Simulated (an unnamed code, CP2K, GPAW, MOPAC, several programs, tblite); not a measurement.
What each method gives for AuCl (I4_1/amd)

An 8-atom cell of AuCl (I4_1/amd) from a materials database, relaxed with r2SCAN+rVV10 in the unnamed code, was computed with several methods. Space group I4_1/amd (No. 141), tetragonal; conventional cell a = 6.724 Å, c = 8.587 Å, 24.26 Å³ an atom. Au is surrounded by 2 Cl at 2.31 Å; Cl is surrounded by 2 Au at 2.31 Å. No spin polarisation and no zero-point or thermal motion.

```cif
data_structure
_symmetry_space_group_name_H-M 'I4_1/amd:1'
_symmetry_Int_Tables_number 141
_cell_length_a 6.7237
_cell_length_b 6.7237
_cell_length_c 8.5871
_cell_angle_alpha 90.000
_cell_angle_beta 90.000
_cell_angle_gamma 90.000
_cell_volume 388.21
loop_
_atom_site_label
_atom_site_type_symbol
_atom_site_symmetry_multiplicity
_atom_site_Wyckoff_symbol
_atom_site_fract_x
_atom_site_fract_y
_atom_site_fract_z
_atom_site_occupancy
Au1 Au 8 c 0.25000 0.50000 0.37500 1
Cl1 Cl 8 e 0.00000 0.00000 0.69063 1
```

Gaps and times are for a single point on this cell; volume and bulk modulus come from each method's own relaxation or energy curve at fixed shape, which is too stiff where a cell has free coordinates or axes. Times are rough, from shared hosts (Arm Neoverse V2), and each method has its own mesh and cell size. A double dagger marks a value from a curve with shape and coordinates held. A star marks a curve whose lowest point is an end point. PM6 (MOPAC), PM7 (MOPAC), GFN1-xTB (tblite), GFN2-xTB (tblite) treat a cluster of cells at its zone centre, which samples few k points: where these miss a band edge, the gap comes out too large for that reason alone. Gaps from k meshes are read at a limited set of points (mesh, symmetry points, PBE's band edges), so each method's own least gap may be somewhat smaller. xTB and the PM methods were fitted mostly to molecules, and can miss a solid's gap by electronvolts. Minimal bases can be far off for gaps. Curves at held shape can't give the bulk modulus of a layered or molecular crystal, so none is listed. GLLB-SC's gap includes the derivative discontinuity. d marks a direct gap, i an indirect one (no mark: not told apart), a dash a value that wasn't computed or didn't pass its checks.

```csv
method,kind,gap (eV),own volume (Å³/atom),bulk modulus (GPa),atoms computed,processor time
GFN1-xTB (tblite),tight binding,0.65,25.42‡,–,64,–
"light PBE (260 eV, its own mesh)",light plane-wave,1.42 d,–,–,8,3.3 s
GFN2-xTB (tblite),tight binding,3.13,24.70‡,–,64,–
PM7 (MOPAC),semi-empirical,4.88,–,–,64,–
PBE/SZV (CP2K),small basis,1.59 d,–,–,8,–
PBE,semilocal,1.38 d,–,–,8,23 s
PM6 (MOPAC),semi-empirical,4.10,–,–,64,–
PBE/DZVP (CP2K),small basis,1.47 d,26.58*‡,–,8,–
r2SCAN,semilocal,1.78 d,–,–,8,51 s
GLLB-SC (GPAW),model potential,3.00,–,–,8,–
```

Against r2SCAN (1.78 eV) the nearest gap at the points sampled is that of PBE/SZV (CP2K) (-0.18 eV) and the farthest that of PM7 (MOPAC) (+3.10 eV). r2SCAN is only a yardstick of convenience: semilocal gaps usually lie below measured ones, which GLLB-SC and hybrids aim to mend.

No spin-orbit coupling is included; it can move band edges with weight on the heavy atoms by tenths of an eV.
